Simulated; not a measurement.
## Sensitivity of the gradients in SiH8N2F6 to the input

This input was run with an electronic-structure code:

```yaml
crystal:
  lattice:
    - [5.8955, 0.0, 0.0]
    - [-2.94775, 5.105652768, 0.0]
    - [0.0, 0.0, 9.599]
  atoms:
    - { symbol: Si, position: [0.3333333333, 0.6666666667, 0.2435952184] }
    - { symbol: Si, position: [0.6666666667, 0.3333333333, 0.7435952184] }
    - { symbol: H, position: [0.5715099904, 0.1430199808, 0.403404542] }
    - { symbol: H, position: [0.4284900096, 0.5715099904, 0.903404542] }
    - { symbol: H, position: [0.8569800192, 0.4284900096, 0.403404542] }
    - { symbol: H, position: [0.4284900096, 0.8569800192, 0.903404542] }
    - { symbol: H, position: [0.5715099904, 0.4284900096, 0.403404542] }
    - { symbol: H, position: [0.1430199808, 0.5715099904, 0.903404542] }
    - { symbol: H, position: [0.8093423705, 0.9046711852, 0.5541086958] }
    - { symbol: H, position: [0.9046711852, 0.8093423705, 0.0541086958] }
    - { symbol: H, position: [0.0953288148, 0.9046711852, 0.5541086958] }
    - { symbol: H, position: [0.1906576295, 0.0953288148, 0.0541086958] }
    - { symbol: H, position: [0.0953288148, 0.1906576295, 0.5541086958] }
    - { symbol: H, position: [0.9046711852, 0.0953288148, 0.0541086958] }
    - { symbol: H, position: [0.6666666667, 0.3333333333, 0.2612260371] }
    - { symbol: H, position: [0.3333333333, 0.6666666667, 0.7612260371] }
    - { symbol: H, position: [0.0, 0.0, 0.6961924678] }
    - { symbol: H, position: [0.0, 0.0, 0.1961924678] }
    - { symbol: "N", position: [0.6666666667, 0.3333333333, 0.3682620452] }
    - { symbol: "N", position: [0.3333333333, 0.6666666667, 0.8682620452] }
    - { symbol: "N", position: [0.0, 0.0, 0.5890579637] }
    - { symbol: "N", position: [0.0, 0.0, 0.0890579637] }
    - { symbol: F, position: [0.0583300014, 0.5291650007, 0.1408543571] }
    - { symbol: F, position: [0.5291650007, 0.0583300014, 0.6408543571] }
    - { symbol: F, position: [0.4708349993, 0.5291650007, 0.1408543571] }
    - { symbol: F, position: [0.9416699986, 0.4708349993, 0.6408543571] }
    - { symbol: F, position: [0.4708349993, 0.9416699986, 0.1408543571] }
    - { symbol: F, position: [0.5291650007, 0.4708349993, 0.6408543571] }
    - { symbol: F, position: [0.1955478034, 0.3910956067, 0.3477844943] }
    - { symbol: F, position: [0.8044521966, 0.1955478034, 0.8477844943] }
    - { symbol: F, position: [0.6089043933, 0.8044521966, 0.3477844943] }
    - { symbol: F, position: [0.8044521966, 0.6089043933, 0.8477844943] }
    - { symbol: F, position: [0.1955478034, 0.8044521966, 0.3477844943] }
    - { symbol: F, position: [0.3910956067, 0.1955478034, 0.8477844943] }
kpoints:
  mp_grid: { grid: [4, 4, 3] }
scf:
  occupations: { method: fermi_dirac, width: 0.02 }
  mixing: { algorithm: broyden, beta: 1.0, ndim: 1, preconditioner: none }
  max_iter: 100
hamiltonian:
  xc: pbe
  pseudopotentials: { kind: paw }
output:
  forces: true
  stress: true
  populations: true
  efg:
    quadrupole_moments_barn: { H: 0.00285783, "N": 0.02044 }
    contact_densities: true
```

It converged. Of its output the block on the nuclei alone is shown, without the SCF iterations, energies, forces and stress (one atom of each set):

```
--- PAW observables at the nuclei: V_zz in 10²¹ V/m², potentials from the cell's mean, atoms counted from 1 ---
  atom   1  Si V_zz =    -0.012111   η = 0.0000   by run symmetry: allowed
            electrostatic potential = -1350.854347 V   contact ρ = 12798.938838 e/Å³
  atom   3  H  V_zz =    +3.077641   η = 0.0074   by run symmetry: allowed   C_q = +0.2127 MHz
            electrostatic potential = -34.293209 V   contact ρ = 3.017272 e/Å³
  atom   9  H  V_zz =    +3.080295   η = 0.0061   by run symmetry: allowed   C_q = +0.2129 MHz
            electrostatic potential = -33.976514 V   contact ρ = 3.008124 e/Å³
  atom  15  H  V_zz =    +3.148244   η = 0.0000   by run symmetry: allowed   C_q = +0.2176 MHz
            electrostatic potential = -34.342293 V   contact ρ = 3.029124 e/Å³
  atom  17  H  V_zz =    +3.145858   η = 0.0000   by run symmetry: allowed   C_q = +0.2174 MHz
            electrostatic potential = -33.975416 V   contact ρ = 3.024821 e/Å³
  atom  19  N  V_zz =    +0.091668   η = 0.0000   by run symmetry: allowed   C_q = +0.0453 MHz
            electrostatic potential = -506.240148 V   contact ρ = 1410.767541 e/Å³
  atom  21  N  V_zz =    +0.142940   η = 0.0000   by run symmetry: allowed   C_q = +0.0706 MHz
            electrostatic potential = -505.788878 V   contact ρ = 1410.688226 e/Å³
  atom  23  F  V_zz =   +11.839272   η = 0.0067   by run symmetry: allowed
            electrostatic potential = -733.433579 V   contact ρ = 3127.011262 e/Å³
  atom  29  F  V_zz =   +11.865077   η = 0.0920   by run symmetry: allowed
            electrostatic potential = -733.334656 V   contact ρ = 3127.031993 e/Å³
```

Problem. Can these gradients be trusted, and how do they compare with a run on standard settings?

Solution. They agree with the standard run. Against the standard input the change is `scf.mixing`: not typed → {algorithm: broyden, beta: 1.0, ndim: 1, preconditioner: none}; `scf.max_iter`: not typed → 100. A site carries the number of its first atom; V_zz in 10²¹ V/m².

```
site  V_zz standard  η standard  V_zz here  η here
  H3           3.08        0.01       3.08    0.01
  H9           3.08        0.01       3.08    0.01
 H15           3.15        0.00       3.15    0.00
 H17           3.15        0.00       3.15    0.00
 N19          0.092        0.00      0.092    0.00
 N21           0.14        0.00       0.14    0.00
 F23          11.84        0.01      11.84    0.01
 F29          11.86        0.09      11.87    0.09
```

No V_zz moves by more than 0.01. Sites with |V_zz| of 0.02 or less aren't listed. Mixing, solver and start steer the path to self-consistency, not the state that is reached here. The changed input holds mixing far too strong, which doesn't reach the result here.

On the reference run: The lattice is static: at room temperature ammonium may turn and average the couplings of its hydrogen.

Run times: of two timed runs behind this (inputs of 34 atoms), the shorter needed 22 s of wall time and the longer 86 s, on one thread of Intel Xeon Platinum 8488C (Sapphire Rapids). Launch command: `dft run input.yaml --threads 1 --pin off --max-ram 3072MiB --backend cpu --events-out ev --progress --plain --runs-dir out`. The hosts were shared with other jobs. The program was a development build.
